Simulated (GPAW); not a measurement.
Runs of GPAW 26.7.0 on C. It takes space group P6_3/mmc (No. 194, hexagonal). Conventional cell: a = 2.522 Å, b = 2.522 Å, c = 8.237 Å, α = 90.00°, β = 90.00°, γ = 120.00°. C (site symmetry 3m) has 4 C at 1.54 Å as nearest neighbours. C (site symmetry 3m) is surrounded by 4 C at 1.54 Å. This is a hexagonal form of diamond, not graphite.

| task | level | potentials or basis | cell | band path | band points | optimizer | fmax | max steps | gap on the mesh (eV) | pressure (GPa) | relaxed volume (Å³/atom) | largest force (eV/Å) |
| --- | --- | --- | --- | --- | --- | --- | --- | --- | --- | --- | --- | --- |
| band structure | MS2 | GPAW PAW data sets (gpaw-data 1.2.1), pw | as given | GMKGALHA,LM,KH | 60 | - | - | - | (a) | -6.1 | - | 0.33 |
| relaxation of cell and atoms | PBEsol+D3 | PAW data sets generated in the run's folder for this functional, pw | relaxed | - | - | BFGS | 0.05 eV/Å | 60 | 4.44 | 0.3 | 5.58 | 0.01 |
| band structure | C09-vdW | GPAW PAW data sets (gpaw-data 1.2.1), pw | as given | GMKGALHA,LM,KH | 60 | - | - | - | 4.39 | - | - | 0.34 |
| band structure | PBE | GPAW PAW data sets (gpaw-data 1.2.1), pw | as given | GMKGALHA,LM,KH | 100 | - | - | - | 4.42 | (c) | - | 0.33 |
| relaxation of cell and atoms | SOGGA | PAW data sets generated in the run's folder for this functional, pw | relaxed | - | - | LBFGS | 0.02 eV/Å | 40 | 4.44 | 0.2 | 5.60 | 0.01 |
| relaxation of cell and atoms | r4SCAN | GPAW PAW data sets (gpaw-data 1.2.1), pw | relaxed to 5 GPa | - | - | FIRE | 0.02 eV/Å | 40 | 4.88 | 4.9 | - | 0.02 |
| relaxation of cell and atoms | revPBE | the program's PAW data sets (release 1.2.1) made for this functional, pw | relaxed to 2 GPa | - | - | LBFGS | 0.02 eV/Å | 60 | 4.52 | 1.8 | - | 0.01 |
| relaxation of cell and atoms | BLYP+D3(BJ) | PAW data sets generated in the run's folder for this functional, pw | relaxed | - | - | BFGS | 0.02 eV/Å | 100 | 4.89 | -0.1 | (b) | 0.01 |

Alike in all rows: no spin polarisation; k mesh 7 × 7 × 2; cutoff (eV) 800; smearing fermi-dirac 0.05 eV.

Problem. Fill in the values left out.

Solution. (a) 4.99; (b) 5.68; (c) 1.9.

Caveats: the real-space grid changes only in steps as the cell moves (some runs); an odd mesh through Γ misses points on the zone boundary, where band edges often lie (some runs); the PAW data sets were made with another functional, which shifts forces and pressure a little (some runs).

Time and hardware: 8 timed runs behind this (inputs of 8 atoms) took 54 s to 14 min of wall time each (median 1.7 min), on one thread of Intel Xeon 6975P-C (Granite Rapids) or Intel Xeon Platinum 8488C (Sapphire Rapids). Among them: C09-vdW band structure, 54 s; BLYP+D3(BJ) cell relaxation, 89 s; revPBE cell relaxation, 92 s; PBEsol+D3 cell relaxation, 1.8 min; MS2 band structure, 3.6 min; r4SCAN cell relaxation, 14 min. Each time covers all that its run computed. The hosts were shared, so the times are rough.
